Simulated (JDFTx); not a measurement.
## Sn2Pt under changes of volume

One of the cells (22.102 Å³/atom); the others are scaled copies at fixed shape and fractional positions:

```
CELL_PARAMETERS angstrom
0.00000 3.21250 3.21250
3.21250 0.00000 3.21250
3.21250 3.21250 0.00000
ATOMIC_POSITIONS crystal
Pt 0.00000 0.00000 0.00000
Sn 0.75000 0.75000 0.75000
Sn 0.25000 0.25000 0.25000
```

```yaml
Program: JDFTx 1.7.0 (patched build)
Functional: PBEsol
Potentials_or_basis: PseudoDojo-SR-PBEsol-0.4.1-standard with smoothed tails
Cutoff: 1143 eV
Density_cutoff: 9143 eV
k_mesh: 7 × 7 × 7
Occupations: fermi-dirac, width 0.05 eV
Spin: no spin polarisation
```

| volume (Å³/atom) | energy over the lowest point (meV/atom) | pressure (GPa) |
| --- | --- | --- |
| 20.776 | 52.79 | 10.6 |
| 21.218 | 27.83 | 7.4 |
| 21.660 | 11.28 | 4.6 |
| 22.102 | ? | ? |
| 22.544 | 0.00 | -0.3 |
| 22.986 | 3.68 | -2.3 |
| 23.428 | 12.63 | -4.1 |

Question: What does the run at 22.102 Å³/atom give?

Answer: Energy over the lowest point 2.28 meV/atom; pressure 2.0 GPa.

Worked out: A Birch-Murnaghan fit of order 3 (a polynomial in V^(-2/3)) to the other rows has its minimum at 22.48 Å³/atom with B0 = V·E''(V) = 111 GPa and B' = 4.9. It gives 2.30 meV/atom at 22.102 Å³/atom, against the run's 2.28, and -dE/dV = 2.0 GPa, against 2.0.

Energies are extrapolated to zero smearing.

Cost: 7 timed runs behind this (PBEsol equation of state; inputs of 3 atoms) needed 1.8 to 2.5 min of wall time each (median 2 min), on one thread of Intel Xeon 6975P-C (Granite Rapids). Launch command: `jdftx -c 1 -i Sn2Pt.in -o Sn2Pt.out`. The hosts were shared with other jobs.
